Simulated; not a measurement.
LaSb:

```xyz
2
Lattice="0.0000 3.2450 3.2450 3.2450 0.0000 3.2450 3.2450 3.2450 0.0000" Properties=species:S:1:pos:R:3 pbc="T T T"
La    0.0000    0.0000    0.0000
Sb    3.2450    3.2450    3.2450
```

```yaml
Program: an electronic-structure code
Task: single point
Functional: PBE
Potentials_or_basis: all-electron LAPW, scalar-relativistic
Cutoff: 163 eV (chosen from the basis error)
Basis_error_allowed: 0.001 eV/atom
k_mesh: 7 × 7 × 7
Occupations: fermi-dirac, width 0.05 eV
Spin: no spin polarisation
```

On this cell: pressure 1.5 GPa; largest force zero by symmetry; band gap on the k mesh none (metal or under the smearing width).

The same run follows on a disturbed copy (atoms moved at random, drawn with an rms of 0.05 Å):

```
La Sb
1.0
     0.00000    3.24500    3.24500
     3.24500    0.00000    3.24500
     3.24500    3.24500    0.00000
La Sb
1 1
Cartesian
  0.0264 0.0316 -0.0477
  3.2459 3.2326 3.2191
```

Question: What changes?

Answer: The energy (extrapolated to zero smearing) moves by +2.8 meV/atom; pressure 1.6 GPa; largest force 0.203 eV/Å; band gap on the k mesh none (metal or under the smearing width).

Forces on the atoms (eV/Å):
```
La  -0.094 -0.162  0.080
Sb   0.094  0.162 -0.080
```

Stress tensor (GPa, compression positive):
```
 1.56 -0.03  0.01
-0.03  1.63  0.03
 0.01  0.03  1.54
```

Run times: of two timed runs behind this (PBE single point; inputs of 2 atoms), the shorter took 4.2 s of wall time and the longer 46 s, on 2 threads of Arm Neoverse V1. Launch command: `dft run input.yaml --threads 2 --pin off --max-ram 6144MiB --backend cpu --events-out ev --progress --plain --runs-dir out`. The hosts were shared, and the program was a development build.
